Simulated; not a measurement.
## CaAl2Ge2, one cell by several methods

```
Ca Al Ge
1.0
     4.17590    0.00000    0.00000
    -2.08795    3.61644    0.00000
     0.00000    0.00000    7.17670
Ca Al Ge
1 2 2
Direct
  0.00000 0.00000 0.00000
  0.33333 0.66667 0.62930
  0.66667 0.33333 0.37070
  0.33333 0.66667 0.26217
  0.66667 0.33333 0.73783
```

Atom numbers follow the list: Ca1, Al2, Al3, Ge4, Ge5.

The conventional cell has a = 4.176 Å, b = 4.176 Å, c = 7.177 Å, α = 90.00°, β = 90.00°, γ = 120.00°. Ca (atom 1) is surrounded by 6 Ge at 3.06 Å. Around Al (atom 2) lie 4 Ge at 2.53 to 2.63 Å. Around Ge (atom 4) lie 4 Al at 2.53 to 2.63 Å.

Structure: COD 8101147, as refined from experiment and not relaxed.

Methods: DFT, PBE, PAW with the program's default frozen-core files, scalar-relativistic; DFT, PBE, all-electron PAW with datasets made for the crystal, scalar-relativistic; DFT, PBE, all-electron LAPW, scalar-relativistic.

For PAW: a Γ-centred 8×8×4 k mesh, Fermi–Dirac smearing of 0.05 eV, cutoff 420 eV, no spin polarisation. The crystal-made all-electron datasets (AE datasets) take a cutoff of 240 eV at this cell. LAPW targets a basis error of 0.5 meV/atom. The runs share mesh, smearing and spin set-up. Plane-wave (PAW) pressures include the program's estimate of the Pulay term.

Stress and pressure are positive in compression.

Levels count from the Fermi level.

```
                      quantity     PAW  AE datasets    LAPW
                pressure (GPa)    1.00         1.00    1.00
               stress xx (GPa)    1.31         1.30    1.30
               stress zz (GPa)    0.38         0.39    0.39
        force on Al2, z (eV/Å)  -0.041       -0.039  -0.039
        force on Ge4, z (eV/Å)  -0.167       -0.168  -0.168
highest filled level at Γ (eV)  -0.071       -0.069  -0.069
  lowest empty level at Γ (eV)   0.300        0.301   0.301
highest filled level at A (eV)  -0.425       -0.425  -0.425
  lowest empty level at A (eV)   0.372        0.371   0.371
highest filled level at H (eV)  -1.728       -1.730  -1.730
  lowest empty level at H (eV)   1.307        1.307   1.307
```

Run times: 3 timed runs behind this (inputs of 5 atoms) took 11 to 20 s of wall time each, on 2 threads (processor not recorded). The program was a development build.
